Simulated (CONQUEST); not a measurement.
BaO:

```
Ba O
1.0
     3.88909    0.00000    0.00000
     0.00000    3.88909    0.00000
     0.00000    0.00000    5.50000
Ba O
2 2
Direct
  0.00507 0.98866 0.99908
  0.50507 0.48866 0.49908
  0.00796 0.99855 0.50477
  0.50796 0.49855 0.00477
```

The cell isn't the ideal one: atoms moved at random, drawn with an rms of 0.05 Å.

Base run:

| Quantity | Value |
| --- | --- |
| Program | CONQUEST 1.3 |
| Functional | PBE |
| Potentials or basis | PseudoDojo NC PBE, DZP, multi-site functions of range 12 bohr, grid cutoff 150 Ha |
| k mesh | 7 × 7 × 5 |
| Occupations | fermi-dirac, width 0.05 eV |
| Spin | no spin polarisation |

Its results: band gap on the k mesh 3.49 eV; pressure 5.2 GPa; largest force 0.094 eV/Å.

Problem. After a change of settings the same cell gave: band gap on the k mesh 3.87 eV; pressure -3.9 GPa; largest force 0.148 eV/Å. Which change was it?
A. potentials or basis from PseudoDojo NC PBE, DZP, multi-site functions of range 12 bohr, grid cutoff 150 Ha to PseudoDojo NC PBE, DZP, multi-site functions of range 10 bohr, grid cutoff 150 Ha
B. potentials or basis from PseudoDojo NC PBE, DZP, multi-site functions of range 12 bohr, grid cutoff 150 Ha to PseudoDojo NC PBE, DZP, multi-site functions of range 6.5 bohr, grid cutoff 150 Ha
C. potentials or basis from PseudoDojo NC PBE, DZP, multi-site functions of range 12 bohr, grid cutoff 150 Ha to PseudoDojo NC PBE, DZP, multi-site functions of range 3 bohr, grid cutoff 150 Ha
D. potentials or basis from PseudoDojo NC PBE, DZP, multi-site functions of range 12 bohr, grid cutoff 150 Ha to PseudoDojo NC PBE, DZP, multi-site functions of range 8 bohr, grid cutoff 150 Ha

Solution. C.

Caveats: multi-site functions contract the basis, which raises the energy a little and makes forces and stress less exact; spin-orbit coupling is left out, which moves the levels of the heavy elements; an odd mesh through Γ misses points on the zone boundary, where band edges often lie; the basis of atomic orbitals isn't converged, which shifts pressures, moduli and gaps; the box holds several primitive cells, so bands are folded and the points are those of the box's own zone (some runs).

Run times: 6 timed runs behind this (PBE single point) took 65 s to 2.1 min of wall time each (median 74 s), on one thread of AMD EPYC 9R45 (Zen 5). Launch command: `OMP_NUM_THREADS=1 Conquest`. The hosts were shared with other jobs.
